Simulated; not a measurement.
AgAuTe4 (started from an entry of an open crystallographic database), relaxed with r2SCAN. Space group P2/c (No. 13), monoclinic; a = 9.002 Å, b = 4.618 Å, c = 10.250 Å, β = 123.9° in the conventional setting, 29.47 Å³ an atom. Ag has 4 Te at 2.78–2.94 Å; Te has 1 Au at 2.68 Å and 1 Te at 2.81 Å and 1 Ag at 2.94 Å; Te has 1 Au at 2.71 Å and 1 Ag at 2.78 Å and 1 Te at 2.81 Å; Au has 4 Te at 2.68–2.71 Å.

```
Ag Te Au
1.0
     9.00148    0.00000    0.06843
     0.00000    4.61800    0.00000
    -5.78168    0.00000    8.46378
Ag Te Au
2 8 2
Cartesian
  3.0553 2.4234 2.1502
  0.1645 2.1946 6.3820
  2.2748 0.1763 6.0253
  -1.9458 0.1763 6.7388
  0.9450 4.4417 2.5069
  5.1656 4.4417 1.7934
  -3.7810 1.7982 8.1143
  4.1099 1.7982 4.6498
  7.0008 2.8198 0.4179
  -0.8901 2.8198 3.8824
  0.0000 0.0000 0.0000
  -2.8908 0.0000 4.2319
```

3 runs of a plane-wave code on this cell differ in the functional (and in the settings that go with it). Levels are in eV from each run's valence top; v1 is the last filled band, c1 the first empty one.

Run A, mean stress -3.8 GPa (compression positive):
```
point     v4     v3     v2     v1     c1    c2
    Γ  -1.19  -1.03  -0.76  -0.63   0.17  0.53
    Z  -1.03  -0.83  -0.80  -0.67  -0.19  0.06
    D  -0.87  -0.87  -0.11  -0.11   0.39  0.39
    B  -0.79  -0.79  -0.58  -0.58   0.52  0.52
    A  -1.25  -1.25  -0.68  -0.68   0.55  0.55
    E  -0.98  -0.98  -0.47  -0.47   0.46  0.46
```

Run B, mean stress -0.7 GPa (compression positive):
```
point     v4     v3     v2     v1    c1    c2
    Γ  -1.24  -1.21  -0.87  -0.76  0.51  0.91
    Z  -1.11  -0.92  -0.82  -0.79  0.18  0.44
    D  -0.89  -0.89  -0.10  -0.10  0.90  0.90
    B  -0.96  -0.96  -0.66  -0.66  0.96  0.96
    A  -1.33  -1.33  -0.83  -0.83  0.92  0.92
    E  -1.10  -1.10  -0.49  -0.49  0.95  0.95
```

Run C, mean stress 0.0 GPa (compression positive):
```
point     v4     v3     v2     v1     c1    c2
    Γ  -1.20  -1.11  -0.82  -0.67   0.30  0.63
    Z  -1.02  -0.87  -0.76  -0.71  -0.05  0.16
    D  -0.87  -0.87  -0.10  -0.10   0.58  0.58
    B  -0.85  -0.85  -0.61  -0.61   0.65  0.65
    A  -1.28  -1.28  -0.73  -0.73   0.64  0.64
    E  -1.01  -1.01  -0.48  -0.48   0.63  0.63
```

Q: Match the runs to LDA, r2SCAN, HSE06.

A: A is LDA, B is HSE06, C is r2SCAN. In order of the gap: LDA none (overlap 0.19), r2SCAN none (overlap 0.05), HSE06 0.18 eV. The stress vanishes for r2SCAN, which relaxed the cell.

No spin polarisation and no zero-point or thermal motion.

Spin-orbit coupling is left out, which matters wherever the heavy atoms make up the band edges.

The stress of a hybrid is loosely converged in these runs.

Where bands overlap, v1 and c1 are numbered by the electron count and aren't everywhere filled or empty.

Overlapping bands make a metal at that level, for which these meshes are coarse; small forces, stresses and energy differences are uncertain. A small overlap in a semilocal functional can be an artefact that a hybrid or GW lifts.

The meshes of the hybrids are coarse, so their gaps aren't converged to the digits shown.

Time and hardware: 6 timed runs behind this (inputs of 12 atoms) needed 25 s to 6.4 min of wall time each (median 94 s), on 4 threads of AMD EPYC 7R43 (Zen 3). Of these: LDA single point, 25 s; r2SCAN single point, 46 s; r2SCAN relaxation, 4.1 min; HSE06 single point, 6.4 min. Launch command: `dft run input.yaml --threads 4 --pin off --max-ram 7372MiB --backend cpu --events-out ev --progress --plain --runs-dir out`. This isn't a like-for-like benchmark. The hosts were shared, and the program was a development build.
